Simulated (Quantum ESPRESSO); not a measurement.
Ir3Rh2, a slab with vacuum:

```
Ir Rh
1.0
     2.70885    0.00000    0.00000
    -1.35443    2.34593    0.00000
     0.00000    0.00000   23.83598
Ir Rh
3 2
Direct
  0.66667 0.33333 0.31465
  0.33333 0.66667 0.50000
  0.00000 0.00000 0.68535
  0.00000 0.00000 0.40733
  0.66667 0.33333 0.59267
```

A sound run:

* Program: Quantum ESPRESSO 7.5
* Task: work function
* Functional: PBE
* Potentials or basis: PseudoDojo 0.4.1 SR PBE standard
* Cutoff: 1197 eV
* Density cutoff: 4789 eV
* k mesh: 11 × 11 × 1
* Occupations: fermi-dirac, width 0.05 eV
* Spin: no spin polarisation

It gives largest force 0.251 eV/Å; band gap on the k mesh none (metal or under the smearing width).

**Question.** What do these careless settings give instead: cutoff 599 eV in place of 1197 eV; density cutoff 2395 eV in place of 4789 eV?

**Answer.** Largest force 0.285 eV/Å; band gap on the k mesh none (metal or under the smearing width). The run converged, but these numbers show the error of the settings and aren't properties of the slab.

Cost: of two timed runs behind this, the shorter needed 67 s of wall time and the longer 3.4 min, on 2 MPI ranks of Arm Neoverse V2. The hosts were shared with other jobs.
